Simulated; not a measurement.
**AlPt: course of a relaxation**

These are results of an electronic-structure code, DFT PBE, scalar-relativistic, plane waves, PAW, not measurements. Run with 420 eV cutoff, 14×14×14 k-mesh, Gaussian smearing of 0.10 eV, no spin polarisation.

What was changed in AlNi: Ni → Pt on all its sites, cell and atoms relaxed.

Spin–orbit coupling is left out, which can shift energies with elements as heavy as these.

Command:

```bash
dft run input.yaml --threads 1 --pin off --max-ram 2560MiB --backend cpu --events-out ev --progress --plain --runs-dir out
```

Input:

```yaml
crystal:
  lattice:
    - [3.0912918256, 0.0, 0.0]
    - [0.0, 3.0912918256, 0.0]
    - [0.0, 0.0, 3.0912918256]
  atoms:
    - { symbol: Al, position: [0.5, 0.5, 0.5] }
    - { symbol: Pt, position: [0.0, 0.0, 0.0] }
basis:
  ecutwfc: 420
kpoints:
  mp_grid: { grid: [14, 14, 14] }
hamiltonian:
  xc: pbe
scf:
  occupations: { method: gaussian, width: 0.1 }
output:
  forces: true
  stress: true
  eigenvalues: true
relax:
  adjacent_minimum: "off"
  f_tol: 0.01
  max_steps: 60
  cell: { stress_tol: 0.1 }
```

F is the free energy. Steps run on the plane waves of an earlier cell, but the last one, and at times one on the way, on a freshly chosen basis, so a repeated geometry can differ a little in energy.

Steps:

```tsv
step	F − F(1) (eV)	largest force component (eV/Å)	V (Å³/atom)	P (GPa)
1	0.0000	0.000	14.770	-0.18
2	0.0000	0.000	14.747	0.12
3	0.0000	0.000	14.756	0.00
4	0.0000	0.000	14.756	0.00
```

Relaxed structure:

```cif
data_structure
_symmetry_space_group_name_H-M 'P 1'
_symmetry_Int_Tables_number 1
_cell_length_a 3.0903
_cell_length_b 3.0903
_cell_length_c 3.0903
_cell_angle_alpha 90.000
_cell_angle_beta 90.000
_cell_angle_gamma 90.000
_cell_volume 29.51
loop_
_atom_site_label
_atom_site_type_symbol
_atom_site_fract_x
_atom_site_fract_y
_atom_site_fract_z
_atom_site_occupancy
Al1 Al 0.50000 0.50000 0.50000 1
Pt1 Pt 0.00000 0.00000 0.00000 1
```

The structure is cubic, space group Pm-3m (No. 221). Conventional cell: a = 3.090 Å, b = 3.090 Å, c = 3.090 Å, α = 90.00°, β = 90.00°, γ = 90.00°. Around Al (site symmetry m-3m) lie 8 Pt at 2.68 Å. Pt (site symmetry m-3m) is surrounded by 8 Al at 2.68 Å.

The run converged. Time: 7 s on 1 thread of AMD EPYC 9B14 (Zen 4), on a shared host, peak memory 0.39 GiB.